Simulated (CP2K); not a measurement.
Runs of CP2K 2026.2 on InCo3N. Symmetry: Pm-3m, No. 221, cubic system. Conventional cell: a = 3.827 Å, b = 3.827 Å, c = 3.827 Å, α = 90.00°, β = 90.00°, γ = 90.00°. In (site symmetry m-3m) has 12 Co at 2.71 Å as nearest neighbours. Around Co (site symmetry 4/mmm) lie 2 N at 1.91 Å. N (site symmetry m-3m) is surrounded by 6 Co at 1.91 Å. The cell comes from a database or a generator and needn't be the stable form of this composition.

```tsv
task	level	points a segment of the path (NPOINTS)	bands added on the path	cutoff of the non-local correlation (Ry)	pressure (GPa)	moment (μB)
band structure	LDA	6	4	-	-9.4	2.75
single point	PBE	-	-	-	(a)	2.98
single point	OLYP	-	-	-	3.8	3.07
single point	WC	-	-	-	-1.8	2.96
single point	vdW-DF-cx	-	-	300	-1.8	2.85
band structure	PBEsol	6	4	-	-3.3	2.92
```

Alike in all rows: potentials or basis POTENTIAL_UZH In GTH-PBE-q13, Co GTH-PBE-q17, N GTH-PBE-q5; DZVP-MOLOPT-PBE-GTH basis; spin collinear, ferromagnetic start; cell as given; k mesh 7 × 7 × 7; smearing fermi-dirac 0.05 eV.

Problem. Fill in the values left out.

Solution. (a) 5.7.

Caveats: the basis of atomic orbitals isn't converged, which shifts pressures, moduli and gaps; the potentials were made for another functional, which shifts forces and pressure (some runs).

Wall time of the runs with 5 atoms in the input: LDA band structure, 4 min; PBE single point, 4.5 min; vdW-DF-cx single point, 4.8 min; WC single point, 6.7 min; OLYP single point, 7.1 min; PBEsol band structure, 7.5 min. They ran on one thread of Arm Neoverse V1. Each time covers all that its run computed. The hosts were shared with other jobs, which can slow a run.
